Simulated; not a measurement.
Input, command and steps of a relaxation.

```yaml
crystal:
  lattice:
    - [2.8092120404, 0.0, 0.0]
    - [0.0, 2.8092120404, 0.0]
    - [0.0, 0.0, 3.5601551055]
  atoms:
    - { symbol: Mn, position: [0.5, 0.5, 0.5], spin: 3.14 }
    - { symbol: Ir, position: [0.0, 0.0, 0.0] }
basis:
  ecutwfc: 420
kpoints:
  mp_grid: { grid: [16, 16, 12] }
hamiltonian:
  xc: pbe
scf:
  occupations: { method: gaussian, width: 0.1 }
output:
  forces: true
  stress: true
  eigenvalues: true
  populations: true
magnetization:
  spin_polarized: true
relax:
  adjacent_minimum: "off"
  f_tol: 0.01
  max_steps: 30
  cell: { stress_tol: 0.1, fix: [volume] }
```

```bash
dft run input.yaml --threads 1 --pin off --max-ram 2560MiB --backend cpu --events-out ev --progress --plain --runs-dir out
```

Theory: DFT PBE, scalar-relativistic, plane waves, PAW.

The volume is held at 1.03 times that of the relaxed cell.

Of 4 frames 3 are shown, positions in Å and forces in eV/Å; the SCF threshold varies from step to step. Steps run on the plane waves of an earlier cell, with a Pulay correction in the pressure. The basis is chosen afresh for the last frame, the zero of the energies, and at times for earlier ones too; energy and pressure step there, also at an unchanged geometry.

```xyz
2
Lattice="2.8092 0.0000 0.0000 0.0000 2.8092 0.0000 0.0000 0.0000 3.5602" Properties=species:S:1:pos:R:3:forces:R:3 pbc="T T T" step=1 free_energy_over_end_meV_per_atom=0.28 pressure_GPa=-5.67
Mn    1.4046    1.4046    1.7801    0.0000    0.0000    0.0000
Ir    0.0000    0.0000    0.0000    0.0000    0.0000    0.0000
2
Lattice="2.8160 0.0000 0.0000 0.0000 2.8160 0.0000 0.0000 0.0000 3.5430" Properties=species:S:1:pos:R:3:forces:R:3 pbc="T T T" step=2 free_energy_over_end_meV_per_atom=0.02 pressure_GPa=-5.55
Mn    1.4080    1.4080    1.7715    0.0000    0.0000    0.0000
Ir    0.0000    0.0000    0.0000    0.0000    0.0000    0.0000
2
Lattice="2.8184 0.0000 0.0000 0.0000 2.8184 0.0000 0.0000 0.0000 3.5369" Properties=species:S:1:pos:R:3:forces:R:3 pbc="T T T" step=4 free_energy_over_end_meV_per_atom=0.00 pressure_GPa=-5.51
Mn    1.4092    1.4092    1.7685    0.0000    0.0000    0.0000
Ir    0.0000    0.0000    0.0000    0.0000    0.0000    0.0000
```

It took 99 s on 1 thread of Arm Neoverse V1, with other jobs on the host, peak memory 0.58 GiB.

Spin-orbit coupling is left out, which matters for the bands of heavy elements. Only parallel moments were tried here.